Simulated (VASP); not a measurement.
# Ni3Sb (Fm-3m) in VASP: a series of runs

Runs on Ni3Sb. Level: PBE. Tasks: density of states, electric field gradients.

All numbers are computed with VASP 6.6.1; they aren't measurements. Logs are shortened: lines on timing, memory, paths and dates and some standing lists are left out, and cuts for length are marked.

## (1) The crystal as given

It takes space group Fm-3m (No. 225, cubic). Conventional cell: a = 5.864 Å, b = 5.864 Å, c = 5.864 Å, α = 90.00°, β = 90.00°, γ = 90.00°. Ni (site symmetry m-3m) has 8 Ni at 2.54 Å as nearest neighbours. Ni (site symmetry -43m) is surrounded by 4 Ni at 2.54 Å and 4 Sb at 2.54 Å. Sb (site symmetry m-3m) has 8 Ni at 2.54 Å as nearest neighbours.

The cell comes from a database or a generator and needn't be the stable form of this composition.

## (2) Density of states, PBE

File POSCAR:

```
Ni3Sb
1.0
    0.0000000000      2.9320533144      2.9320533144
    2.9320533144      0.0000000000      2.9320533144
    2.9320533144      2.9320533144      0.0000000000
Ni Sb
3 1
Direct
    0.5000000000      0.5000000000      0.5000000000
    0.2500000000      0.2500000000      0.2500000000
    0.7500000000      0.7500000000      0.7500000000
    0.0000000000      0.0000000000      0.0000000000
```

File INCAR.step1:

```
ALGO = Fast ; EDIFF = 1E-6
ENCUT = 520 ; GGA = PE
ISIF = 2 ; ISMEAR = -1
LASPH = True ; LCHARG = True
LMAXMIX = 4 ; LREAL = False
LWAVE = False ; NBANDS = 26
NELM = 100 ; PREC = Accurate
SIGMA = 0.05
```

File KPOINTS.step1:

```
k-points
0
Gamma
  11 11 11
```

File INCAR.step2:

```
ALGO = Fast ; EDIFF = 1E-6
ENCUT = 520 ; GGA = PE
ICHARG = 11 ; ISIF = 2
ISMEAR = -5 ; LASPH = True
LCHARG = False ; LMAXMIX = 4
LORBIT = 11 ; LREAL = False
LWAVE = False ; NEDOS = 2001
NELM = 100 ; PREC = Accurate
SIGMA = 0.05
```

File KPOINTS.step2:

```
k-points
0
Gamma
  17 17 17
```

Potentials or basis: VASP PAW PBE potentials, release 64 (Ni, Sb).

The run is started by

```bash
> cat potpaw_PBE.64/Ni/POTCAR potpaw_PBE.64/Sb/POTCAR > POTCAR
> cp INCAR.step1 INCAR
> cp KPOINTS.step1 KPOINTS
> mpirun -np 1 vasp_std > vasp.out
> cp INCAR.step2 INCAR
> cp KPOINTS.step2 KPOINTS
> mpirun -np 1 vasp_std > vasp.out
```

OUTCAR:

```text
EDIFF = 1E-6
   ENCUT = 520
   GGA = PE
   ICHARG = 11
   ISIF = 2
   ISMEAR = -5
   LASPH = True
   LORBIT = 11
   LREAL = False
   NELM = 100
   PREC = Accurate

 ion  position               nearest neighbor table
   1  0.500  0.500  0.500-   2 2.54   2 2.54   2 2.54   3 2.54   3 2.54   3 2.54   3 2.54   2 2.54
                             4 2.93   4 2.93   4 2.93   4 2.93   4 2.93   4 2.93
   2  0.250  0.250  0.250-   4 2.54   4 2.54   4 2.54   1 2.54   1 2.54   1 2.54   4 2.54   1 2.54
                             3 2.93   3 2.93   3 2.93   3 2.93   3 2.93   3 2.93
   3  0.750  0.750  0.750-   1 2.54   1 2.54   1 2.54   4 2.54   4 2.54   4 2.54   4 2.54   1 2.54
                             2 2.93   2 2.93   2 2.93   2 2.93   2 2.93   2 2.93
   4  0.000  0.000  0.000-   3 2.54   3 2.54   3 2.54   2 2.54   2 2.54   2 2.54   3 2.54   2 2.54
                             1 2.93   1 2.93   1 2.93   1 2.93   1 2.93   1 2.93

  LATTYP: Found a face centered cubic cell.
 ALAT       =     5.8641066288

  Lattice vectors:

 A1 = (   0.0000000000,   2.9320533144,   2.9320533144)
 A2 = (   2.9320533144,   0.0000000000,   2.9320533144)
 A3 = (   2.9320533144,   2.9320533144,   0.0000000000)

Analysis of symmetry for initial positions (statically):
=====================================================================
 Subroutine PRICEL returns:
 Original cell was already a primitive cell.

 Routine SETGRP: Setting up the symmetry group for a
 face centered cubic supercell.

 Subroutine GETGRP returns: Found 48 space group operations
 (whereof 48 operations were pure point group operations)
 out of a pool of 48 trial point group operations.

The static configuration has the point symmetry O_h .

Analysis of symmetry for dynamics (positions and initial velocities):
=====================================================================
 Subroutine PRICEL returns:
 Original cell was already a primitive cell.

 Routine SETGRP: Setting up the symmetry group for a
 face centered cubic supercell.

 Subroutine GETGRP returns: Found 48 space group operations
 (whereof 48 operations were pure point group operations)
 out of a pool of 48 trial point group operations.

The dynamic configuration has the point symmetry O_h .

 Subroutine INISYM returns: Found 48 space group operations
 (whereof 48 operations are pure point group operations),
 and found     1 'primitive' translations

----------------------------------------------------------------------------------------

                                     Primitive cell

  volume of cell :      50.4134
[... 107 lines left out ...]
   NUPDOWN=      -1.0000    fix difference up-down
   EMIN   =  10.00;   EMAX   =-10.00  energy-range for DOS
   EFERMI =   0.00;   METHOD = LEGACY
   ISMEAR =    -5;   SIGMA  =   0.05  broadening in eV -4-tet -1-fermi 0-gaus
   EFERMI_NEDOS =   21; number of points for ismear=-14 and -15
   IALGO  =     68    algorithm
   IMIX   =      4    mixing-type and parameters
     AMIX     =   0.40;   BMIX     =  1.00
     AMIX_MAG =   1.60;   BMIX_MAG =  1.00
  volume/ion in A,a.u.               =      12.60        85.05
  Fermi-wavevector in a.u.,A,eV,Ry     =   1.449603  2.739352 28.590574  2.101348
  Thomas-Fermi vector in A             =   2.567310
   LORBIT       =     11    0 simple, 1 ext, 2 COOP (PROOUT), +10 PAW based schemes
   GGA     = PE    functional components
   LHFCALC =     F    Hartree Fock is set to
   AEXX    =    0.0000 exact exchange contribution
   IVDW    =     0    specifies the selected vdW correction
   LEPSILON=     F    determine dielectric tensor
   LRPA    =     F    only Hartree local field effects (RPA)
 non-spin polarized calculation
 RMM-DIIS sequential band-by-band and
 Fermi weights with tetrahedron method with Bloechl corrections
  energy-cutoff  :      520.00
  volume of cell :       50.41
 maximum number of plane-waves:      1377

 number of electron      35.0000012 magnetization

 Free energy of the ion-electron system (eV)
  ---------------------------------------------------
  ext. energy  EPLUGINS =         0.00000000
  ---------------------------------------------------
  free energy    TOTEN  =       -20.95887717 eV

  energy without entropy =      -20.95887717  energy(sigma->0) =      -20.95887717

 E-fermi :  11.4076     XC(G=0): -12.8390

 val. band max:       11.4450963415   @ k =  -0.2353   0.2353   0.0000
 cond. band min:      11.3999720402   @ k =   0.4118   0.2941   0.0588
 fundamental gap:     -0.0451243014
 Fermi energy:        11.4075592796

 k-point     1 :       0.0000    0.0000    0.0000
  band No.  band energies     occupation
      1      -1.6156      2.00000
      2       6.9807      2.00000
      3       6.9807      2.00000
      4       6.9807      2.00000
      5       7.9434      2.00000
      6       7.9434      2.00000
[... 565 lines left out ...]
     20      14.2351      0.00000
     21      15.8344      0.00000

 [... further k-points ...]

------------------------ aborting loop because EDIFF is reached ----------------------------------------

  FORCE on cell =-STRESS in cart. coord.  units (eV):
  Direction    XX          YY          ZZ          XY          YZ          ZX
  --------------------------------------------------------------------------------------
  -------------------------------------------------------------------------------------
  Total        2.1278271      2.1278271      2.1278271      0.0000000     -0.0000000      0.0000000
  in kB       67.6240744     67.6240744     67.6240744      0.0000000     -0.0000000      0.0000000
  external PRESSURE =      67.6240744 kB  Pullay stress =       0.0000000 kB

 VOLUME and BASIS-vectors are now :
 -----------------------------------------------------------------------------
  energy-cutoff  :      520.00
  volume of cell :       50.41
      direct lattice vectors                 reciprocal lattice vectors
     0.000000000  2.932053314  2.932053314    -0.170528959  0.170528959  0.170528959
     2.932053314  0.000000000  2.932053314     0.170528959 -0.170528959  0.170528959
     2.932053314  2.932053314  0.000000000     0.170528959  0.170528959 -0.170528959

 POSITION                                       TOTAL-FORCE (eV/Angst)
 -----------------------------------------------------------------------------------
      2.93205      2.93205      2.93205        -0.000000     -0.000000     -0.000000
      1.46603      1.46603      1.46603         0.000000      0.000000      0.000000
      4.39808      4.39808      4.39808        -0.000000     -0.000000     -0.000000
      0.00000      0.00000      0.00000        -0.000000     -0.000000     -0.000000
 -----------------------------------------------------------------------------------
    total drift:                               -0.000000     -0.000000      0.000000

  FREE ENERGIE OF THE ION-ELECTRON SYSTEM (eV)
  ---------------------------------------------------
  free  energy   TOTEN  =       -20.9588771684 eV

  energy  without entropy=      -20.9588771684  energy(sigma->0) =      -20.95887717

 total charge

# of ion       s       p       d       tot
------------------------------------------
    1        0.410   0.414   8.466   9.290
    2        0.429   0.481   8.516   9.426
    3        0.429   0.481   8.516   9.426
    4        1.048   1.302   0.133   2.483
--------------------------------------------------
tot          2.316   2.677  25.632  30.625
```

OUTCAR.step1:

```text
EDIFF = 1E-6
   ENCUT = 520
   GGA = PE
   ISIF = 2
[... 930 lines left out ...]
      2.93205      2.93205      2.93205         0.000000      0.000000     -0.000000
      1.46603      1.46603      1.46603        -0.000000     -0.000000      0.000000
      4.39808      4.39808      4.39808         0.000000      0.000000     -0.000000
      0.00000      0.00000      0.00000         0.000000      0.000000     -0.000000
 -----------------------------------------------------------------------------------
    total drift:                               -0.000000     -0.000000      0.000000

  FREE ENERGIE OF THE ION-ELECTRON SYSTEM (eV)
  ---------------------------------------------------
  free  energy   TOTEN  =       -20.9692155164 eV

  energy  without entropy=      -20.9482518159  energy(sigma->0) =      -20.95873367
```

It took 82 s on 1 thread of Intel Xeon Platinum 8559C (Emerald Rapids), shared host; peak memory 0.29 GiB.

What came out:

```
Valence electrons inside the program's atomic spheres : Ni 9.29, 9.43; Sb 2.48
```

States per cell in windows of 1 eV (zero at the Fermi level; states under -8 eV left out):
```tsv
from (eV)	total	Ni1_d	Ni2_d	Ni3_d	Sb4_p	Ni2_p	Ni3_p
-8.0	0.57	0.01	0.01	0.01	0.10	0.02	0.02
-7.0	1.39	0.04	0.08	0.08	0.23	0.04	0.04
-6.0	1.13	0.07	0.09	0.09	0.20	0.04	0.04
-5.0	2.92	0.26	0.42	0.42	0.55	0.12	0.12
-4.0	2.40	0.32	0.68	0.68	0.05	0.03	0.03
-3.0	9.87	2.45	3.00	3.00	0.05	0.11	0.11
-2.0	4.86	0.90	1.77	1.77	0.02	0.02	0.02
-1.0	10.51	4.75	2.54	2.54	0.10	0.05	0.05
0.0	1.84	0.51	0.39	0.39	0.11	0.05	0.05
1.0	0.95	0.18	0.16	0.16	0.11	0.04	0.04
2.0	1.54	0.09	0.21	0.21	0.09	0.06	0.06
3.0	1.07	0.10	0.10	0.10	0.05	0.05	0.05
4.0	1.22	0.12	0.11	0.11	0.12	0.06	0.06
5.0	0.32	0.02	0.03	0.03	0.04	0.01	0.01
6.0	0.03	0.00	0.00	0.00	0.00	0.00	0.00
```

Caveat: tetrahedron occupations give inexact forces and stress in metals. The run has no spin-orbit coupling, so splittings on Sb are missing.

## (3) Electric field gradients, PBE

File INCAR:

```
SYSTEM = Ni3Sb
ALGO = Normal
EDIFF = 1E-8
ENCUT = 520
GGA = PE
ISIF = 2
ISMEAR = -1
LASPH = .True.
LCHARG = .False.
LEFG = .True.
LREAL = .False.
LWAVE = .False.
NBANDS = 26
NELM = 100
PREC = Accurate
SIGMA = 0.05
```

File KPOINTS:

```
k-points
0
Gamma
  11 11 11
  0 0 0
```

POSCAR is that of step 2.

Potentials or basis: VASP PAW PBE potentials, release 64 (Ni, Sb).

The run is started by

```bash
> cat potpaw_PBE.64/Ni/POTCAR potpaw_PBE.64/Sb/POTCAR > POTCAR
> mpirun -np 1 vasp_std > vasp.out
```

OUTCAR:

```text
SYSTEM = Ni3Sb
   EDIFF = 1E-8
   ENCUT = 520
   GGA = PE
   ISIF = 2
   ISMEAR = -1
   LASPH = .True.
   LREAL = .False.
   NELM = 100
   PREC = Accurate

 ion  position               nearest neighbor table
   1  0.500  0.500  0.500-   2 2.54   2 2.54   2 2.54   3 2.54   3 2.54   3 2.54   3 2.54   2 2.54
                             4 2.93   4 2.93   4 2.93   4 2.93   4 2.93   4 2.93
   2  0.250  0.250  0.250-   4 2.54   4 2.54   4 2.54   1 2.54   1 2.54   1 2.54   4 2.54   1 2.54
                             3 2.93   3 2.93   3 2.93   3 2.93   3 2.93   3 2.93
   3  0.750  0.750  0.750-   1 2.54   1 2.54   1 2.54   4 2.54   4 2.54   4 2.54   4 2.54   1 2.54
                             2 2.93   2 2.93   2 2.93   2 2.93   2 2.93   2 2.93
   4  0.000  0.000  0.000-   3 2.54   3 2.54   3 2.54   2 2.54   2 2.54   2 2.54   3 2.54   2 2.54
                             1 2.93   1 2.93   1 2.93   1 2.93   1 2.93   1 2.93

  LATTYP: Found a face centered cubic cell.
 ALAT       =     5.8641066288

  Lattice vectors:

 A1 = (   0.0000000000,   2.9320533144,   2.9320533144)
 A2 = (   2.9320533144,   0.0000000000,   2.9320533144)
 A3 = (   2.9320533144,   2.9320533144,   0.0000000000)

Analysis of symmetry for initial positions (statically):
=====================================================================
 Subroutine PRICEL returns:
 Original cell was already a primitive cell.

 Routine SETGRP: Setting up the symmetry group for a
 face centered cubic supercell.

 Subroutine GETGRP returns: Found 48 space group operations
 (whereof 48 operations were pure point group operations)
 out of a pool of 48 trial point group operations.

The static configuration has the point symmetry O_h .

Analysis of symmetry for dynamics (positions and initial velocities):
=====================================================================
 Subroutine PRICEL returns:
 Original cell was already a primitive cell.

 Routine SETGRP: Setting up the symmetry group for a
 face centered cubic supercell.

 Subroutine GETGRP returns: Found 48 space group operations
 (whereof 48 operations were pure point group operations)
 out of a pool of 48 trial point group operations.

The dynamic configuration has the point symmetry O_h .

 Subroutine INISYM returns: Found 48 space group operations
 (whereof 48 operations are pure point group operations),
 and found     1 'primitive' translations

----------------------------------------------------------------------------------------

                                     Primitive cell

  volume of cell :      50.4134

  direct lattice vectors                    reciprocal lattice vectors
     0.000000000  2.932053314  2.932053314    -0.170528959  0.170528959  0.170528959
     2.932053314  0.000000000  2.932053314     0.170528959 -0.170528959  0.170528959
     2.932053314  2.932053314  0.000000000     0.170528959  0.170528959 -0.170528959

  length of vectors
     4.146549563  4.146549563  4.146549563     0.295364821  0.295364821  0.295364821

  position of ions in fractional coordinates (direct lattice)
     0.500000000  0.500000000  0.500000000
     0.250000000  0.250000000  0.250000000
     0.750000000  0.750000000  0.750000000
[... 98 lines left out ...]
   IMIX   =      4    mixing-type and parameters
     AMIX     =   0.40;   BMIX     =  1.00
     AMIX_MAG =   1.60;   BMIX_MAG =  1.00
  volume/ion in A,a.u.               =      12.60        85.05
  Fermi-wavevector in a.u.,A,eV,Ry     =   1.449603  2.739352 28.590574  2.101348
  Thomas-Fermi vector in A             =   2.567310
   LORBIT       =      0    0 simple, 1 ext, 2 COOP (PROOUT), +10 PAW based schemes
   GGA     = PE    functional components
   LHFCALC =     F    Hartree Fock is set to
   AEXX    =    0.0000 exact exchange contribution
   IVDW    =     0    specifies the selected vdW correction
   LEPSILON=     F    determine dielectric tensor
   LRPA    =     F    only Hartree local field effects (RPA)
 non-spin polarized calculation
  energy-cutoff  :      520.00
  volume of cell :       50.41
 maximum number of plane-waves:      1375
   NGX = 15   NGY = 15   NGZ = 15

 number of electron      35.0000012 magnetization

 Free energy of the ion-electron system (eV)
  ---------------------------------------------------
  ext. energy  EPLUGINS =         0.00000000
  ---------------------------------------------------
  free energy    TOTEN  =       -20.96921596 eV

  energy without entropy =      -20.94825134  energy(sigma->0) =      -20.95873365

 E-fermi :  11.4139     XC(G=0): -12.8390

 val. band max:       11.3691217534   @ k =  -0.4545   0.2727   0.0909
 cond. band min:      11.4242604252   @ k =   0.2727   0.2727   0.0000
 fundamental gap:      0.0551386718
 Fermi energy:        11.4138712266

 k-point     1 :       0.0000    0.0000    0.0000
  band No.  band energies     occupation
      1      -1.6156      2.00000
      2       6.9807      2.00000
      3       6.9807      2.00000
      4       6.9807      2.00000
      5       7.9435      2.00000
      6       7.9435      2.00000
[... 685 lines left out ...]
     25      19.3859      0.00000
     26      21.4731      0.00000

 [... further k-points ...]

------------------------ aborting loop because EDIFF is reached ----------------------------------------

  FORCE on cell =-STRESS in cart. coord.  units (eV):
  Direction    XX          YY          ZZ          XY          YZ          ZX
  --------------------------------------------------------------------------------------
  -------------------------------------------------------------------------------------
  Total        2.0580582      2.0580582      2.0580582      0.0000000      0.0000000      0.0000000
  in kB       65.4067625     65.4067625     65.4067625      0.0000000      0.0000000      0.0000000
  external PRESSURE =      65.4067625 kB  Pullay stress =       0.0000000 kB

 VOLUME and BASIS-vectors are now :
 -----------------------------------------------------------------------------
  energy-cutoff  :      520.00
  volume of cell :       50.41
      direct lattice vectors                 reciprocal lattice vectors
     0.000000000  2.932053314  2.932053314    -0.170528959  0.170528959  0.170528959
     2.932053314  0.000000000  2.932053314     0.170528959 -0.170528959  0.170528959
     2.932053314  2.932053314  0.000000000     0.170528959  0.170528959 -0.170528959

 POSITION                                       TOTAL-FORCE (eV/Angst)
 -----------------------------------------------------------------------------------
      2.93205      2.93205      2.93205         0.000000      0.000000      0.000000
      1.46603      1.46603      1.46603         0.000000      0.000000      0.000000
      4.39808      4.39808      4.39808        -0.000000     -0.000000     -0.000000
      0.00000      0.00000      0.00000         0.000000      0.000000      0.000000
 -----------------------------------------------------------------------------------
    total drift:                               -0.000000     -0.000000      0.000000

  FREE ENERGIE OF THE ION-ELECTRON SYSTEM (eV)
  ---------------------------------------------------
  free  energy   TOTEN  =       -20.9692159576 eV

  energy  without entropy=      -20.9482513351  energy(sigma->0) =      -20.95873365

 Electric field gradients (V/A^2)
---------------------------------------------------------------------
 ion       V_xx      V_yy      V_zz      V_xy      V_xz      V_yz
---------------------------------------------------------------------
   1       0.000     0.000    -0.000     0.001     0.001     0.001
   2      -0.000     0.000     0.000     0.001     0.001     0.001
   3      -0.000     0.000     0.000     0.001     0.001     0.001
   4      -0.000     0.000     0.000     0.000     0.000     0.000
---------------------------------------------------------------------

 Electric field gradients after diagonalization (V/A^2)
 (convention: |V_zz| > |V_xx| > |V_yy|)
----------------------------------------------------------------------
 ion       V_xx      V_yy      V_zz     asymmetry (V_yy - V_xx)/ V_zz
----------------------------------------------------------------------
   1      -0.001    -0.001     0.001       0.000
   2      -0.001    -0.001     0.001       0.000
   3      -0.001    -0.001     0.001       0.000
   4      -0.000    -0.000     0.000       0.000
----------------------------------------------------------------------

           NMR quadrupolar parameters

 Cq : quadrupolar parameter    Cq=e*Q*V_zz/h
 eta: asymmetry parameters     (V_yy - V_xx)/ V_zz
 Q  : nuclear electric quadrupole moment in mb (millibarn)
----------------------------------------------------------------------
 ion       Cq(MHz)       eta       Q (mb)
----------------------------------------------------------------------
   1       0.000       0.000       1.000
   2       0.000       0.000       1.000
   3       0.000       0.000       1.000
   4       0.000       0.000       1.000
----------------------------------------------------------------------
```

It took 36 s on 1 thread of Intel Xeon Platinum 8559C (Emerald Rapids), shared host; peak memory 0.21 GiB.

What came out:

```yaml
Free_energy: -20.9692 eV
Pressure: 6.5 GPa
Band_gap_on_the_k_mesh: none (metal or under the smearing width)
```

Electric field gradients, principal values (V/Å²):
```
atom     Vxx     Vyy    Vzz
1 Ni  -0.001  -0.001  0.001
2 Ni  -0.001  -0.001  0.001
3 Ni  -0.001  -0.001  0.001
4 Sb   0.000   0.000  0.000
```

Spin-orbit coupling is left out, which matters for the levels of Sb. Spin polarisation is off, so any magnetic state and its effect on volume and gap are missing.
